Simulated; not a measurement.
Runs of the program on LuN. Symmetry: Fm-3m, No. 225, cubic system. The conventional cell has a = 4.766 Å, b = 4.766 Å, c = 4.766 Å, α = 90.00°, β = 90.00°, γ = 90.00°. Around Lu (site symmetry m-3m) lie 6 N at 2.38 Å. N (site symmetry m-3m) is surrounded by 6 Lu at 2.38 Å.

| task | level | cell | cutoff (eV) | points for each segment of the path | gap on the mesh (eV) | pressure (GPa) | relaxed volume (Å³/atom) |
| --- | --- | --- | --- | --- | --- | --- | --- |
| single point | r2SCANh | as given | 500 | - | 1.12 | -2.5 | - |
| single point | r2SCAN50 | as given | 500 | - | 3.80 | (b) | - |
| relaxation of cell and atoms | HF | relaxed | 420 | - | 8.09 | 0.0 | 14.38 |
| single point | r2SCAN0 | as given | 500 | - | 2.11 | -2.2 | - |
| relaxation of cell and atoms | HSEsol | relaxed | 420 | - | 0.97 | 0.0 | 13.17 |
| single point | HF | as given | 420 | - | (c) | 12.5 | - |
| band structure | HSEsol | as given | 420 | 4 | (a) | -5.1 | - |

Alike in all rows: potentials or basis built-in PAW; no spin polarisation; k mesh 5 × 5 × 5; smearing fermi-dirac 0.05 eV; the mesh is coarse, so values aren't converged.

Task: Estimate the missing entries.

Result: (a) 1.06; (b) -2.0; (c) 7.98.

Caveats: all runs use coarse meshes; spin-orbit coupling is left out, which moves the levels of the heavy elements; the PAW data sets come from PBE, with cores solved anew for the run's functional, which leaves a small shift of forces and pressure; odd divisions of the mesh miss points on the zone boundary, where band edges often lie, so the gap on the mesh can be too wide (some runs); the thresholds are loose for stress (some runs); the plane-wave basis is chosen anew once the cell has moved, so the energies of steps on either side of that aren't comparable (some runs); the k mesh misses the band edges, so the gap on the mesh is wider than the one along the path (some runs).

A k mesh can miss the band edges, and the runs leave out spin-orbit coupling on Lu.

Wall time of the runs with 2 atoms in the input: r2SCAN0 single point, 12 s; HF single point, 13 s; r2SCAN50 single point, 13 s; r2SCANh single point, 15 s; HSEsol band structure, 44 s; HSEsol cell relaxation, 67 s; HF cell relaxation, 1.9 min. They ran on one NVIDIA H100 GPU, with 2 threads of AMD EPYC 7R13 (Zen 3). This isn't a like-for-like benchmark. The hosts were shared, and the program was a development build.
